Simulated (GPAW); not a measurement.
Write an ASE script for GPAW 26.7.0 that does the following.

* Task: equation of state
* Functional: r2SCAN
* Dispersion: D4
* Potentials or basis: GPAW PAW data sets (gpaw-data 1.2.1)
* Cutoff: 600 eV
* Basis: pw
* k mesh: 6 × 6 × 6
* Occupations: fermi-dirac, width 0.05 eV
* Spin: no spin polarisation
* Maxiter: 150
* Eos scales: [0.94, 0.96, 0.98, 1.0, 1.02, 1.04, 1.06]

The structure of GaSb lies in GaSb.cif:

```cif
data_GaSb
_cell_length_a 4.32607929
_cell_length_b 4.32607929
_cell_length_c 4.32607929
_cell_angle_alpha 60.00000000
_cell_angle_beta 60.00000000
_cell_angle_gamma 60.00000000
_space_group_name_H-M_alt 'P1'
_space_group_name_Hall 'P 1'
_space_group_IT_number 1
loop_
_space_group_symop_operation_xyz
'x,y,z'
loop_
_atom_site_label
_atom_site_type_symbol
_atom_site_symmetry_multiplicity
_atom_site_Wyckoff_symbol
_atom_site_fract_x
_atom_site_fract_y
_atom_site_fract_z
_atom_site_occupancy
Sb1 Sb 1 a 0.7500000000 0.7500000000 0.7500000000 1
Ga1 Ga 1 a 0.0000000000 0.0000000000 0.0000000000 1
```

These files were run (other wordings do the same):

run.py

```python
from ase.calculators.mixing import SumCalculator
from ase.eos import EquationOfState
from ase.io import Trajectory, read
from ase.units import GPa
from dftd4.ase import DFTD4
from gpaw import GPAW, PW

atoms = read('GaSb.cif')

traj = Trajectory('eos.traj', 'w')
volumes, energies = [], []
for x in [0.94, 0.96, 0.98, 1.0, 1.02, 1.04, 1.06]:
    a = atoms.copy()
    a.set_cell(atoms.cell * x**(1 / 3), scale_atoms=True)
    calc = GPAW(mode=PW(600),
                xc='MGGA_X_R2SCAN+MGGA_C_R2SCAN',
                kpts={'size': (6, 6, 6), 'gamma': True},
                occupations={'name': 'fermi-dirac', 'width': 0.05},
                nbands=18,
                convergence={'density': 1e-05, 'energy': 1e-05},
                maxiter=150,
                txt=f'eos-{x:.2f}.txt')
    a.calc = SumCalculator([calc, DFTD4(method='r2scan')])
    energies.append(a.get_potential_energy())
    volumes.append(a.get_volume())
    p = -a.get_stress()[:3].mean() / GPa
    calc.write(f'eos-{x:.2f}.gpw')
    traj.write(a)
    print(f'{x:.2f} {volumes[-1]:10.4f} A^3 {energies[-1]:14.6f} eV {p:9.3f} GPa', flush=True)

v0, e0, B = EquationOfState(volumes, energies, eos='birchmurnaghan').fit()
print(f'V0 = {v0:.4f} A^3, E0 = {e0:.6f} eV, B0 = {B / GPa:.2f} GPa')
```

Potentials or basis: GPAW PAW data sets (gpaw-data 1.2.1), pw.

Command:

```console
$ OMP_NUM_THREADS=1 python run.py
```

Results of the run:

- Equilibrium volume: 28.35 Å³/atom (rough: see the caveat)
- Bulk modulus: 56 GPa (rough)

Caveat: the PAW data sets were made with another functional, which shifts forces and pressure a little.

Wall time 4.3 min on 1 thread of Arm Neoverse V2 (shared host), peak memory 0.91 GiB.
